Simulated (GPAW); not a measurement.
Crystal: Pb.

```xyz
2
Lattice="0.0000 3.4390 3.4390 3.4390 0.0000 3.4390 3.4390 3.4390 0.0000" Properties=species:S:1:pos:R:3 pbc="T T T"
Pb    1.7195    1.7195    1.7195
Pb    0.0000    0.0000    0.0000
```

This isn't the form of Pb at room conditions, which is fcc.

```yaml
Program: GPAW 26.7.0
Task: relaxation of cell and atoms
Functional: PBEsol
Dispersion: D3(BJ)+ATM
Potentials_or_basis: PAW data sets generated in the run's folder for this functional
Cutoff: 600 eV
Basis: pw
k_mesh: 7 × 7 × 7
Occupations: fermi-dirac, width 0.05 eV
Spin: no spin polarisation
```

At the start: pressure -1.0 GPa; volume 40.67 Å³/atom.

**Question.** Where does the relaxation end?

**Answer.** Over 3 steps the energy falls by 4.2 meV/atom and the volume is 39.33 Å³/atom (-3.3 %); space group Fd-3m (No. 227, to 0.05 Å).

Step by step:
```csv
step,energy change (eV),largest force (eV/Å),pressure (GPa),volume (Å³)
1,0.0000,0.0000,-1.00,81.34
2,-0.0025,0.0000,-0.84,80.90
3,-0.0083,0.0000,0.05,78.65
```

Final structure:
```
Pb
1.0
     0.00000    3.40064    3.40064
     3.40064    0.00000    3.40064
     3.40064    3.40064    0.00000
Pb
2
Direct
  0.25000 0.25000 0.25000
  0.00000 0.00000 0.00000
```

Caveat: the real-space grid changes only in steps as the cell moves; pairwise dispersion overbinds metals, which lowers pressure and volume.

Run time: the GPAW run behind this (2 atoms in its input) took 63 s (wall time) on one thread of Arm Neoverse V2. The host was shared, so the time is rough.
